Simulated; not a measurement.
# Compressing SrCa

All numbers below come from DFT PBE, scalar-relativistic, plane waves, PAW. (420 eV cutoff, 12×12×6 k-mesh, Gaussian smearing of 0.10 eV, no spin polarisation)

Reference structure (relaxed):

```
CELL_PARAMETERS angstrom
4.09119 0.00000 0.00000
-2.04559 3.54307 0.00000
0.00000 0.00000 6.70899
ATOMIC_POSITIONS crystal
Sr 0.66667 0.33333 0.50000
Ca 0.00000 0.00000 0.00000
```

Cell and atoms are relaxed at each pressure within the symmetry of the start, at zero temperature, so transitions that lower the symmetry aren't seen. The k-mesh given is that at zero pressure and may differ at others. a, b and c are the lengths of the cell vectors above.

| P (GPa) | V (Å³/atom) | V/V0 | a (Å) | b (Å) | c (Å) |
| --- | --- | --- | --- | --- | --- |
| 0 | 48.62 | 1.000 | 4.091 | 4.091 | 6.709 |
| 3 | 41.05 | 0.844 | 3.864 | 3.864 | 6.351 |
| 8 | 34.26 | 0.705 | 3.625 | 3.625 | 6.022 |
| 15 | 29.08 | 0.598 | 3.430 | 3.430 | 5.709 |
| 30 | 23.03 | 0.474 | 3.187 | 3.187 | 5.237 |
| 60 | 16.68 | 0.343 | 3.021 | 3.021 | 4.220 |

**Question.** What bulk modulus and pressure derivative fit these points?

**Answer.** A third-order Birch–Murnaghan fit gives B0 = 13 GPa and B0' = 3.4.

**Question.** Which cell vector or vectors give way most up to 60 GPa?

**Answer.** c: the changes are a -26.2 %, b -26.2 %, c -37.1 %.

Timing: 6 of the runs behind this (inputs of 2 atoms) needed 10 to 74 s of wall time each (median 54 s), on 1 to 2 threads of Intel Xeon 6975P-C (Granite Rapids), where recorded. For example: PBE cell relaxation, 10 s on 2 threads. Some hosts were shared with other jobs. The program was a development build.
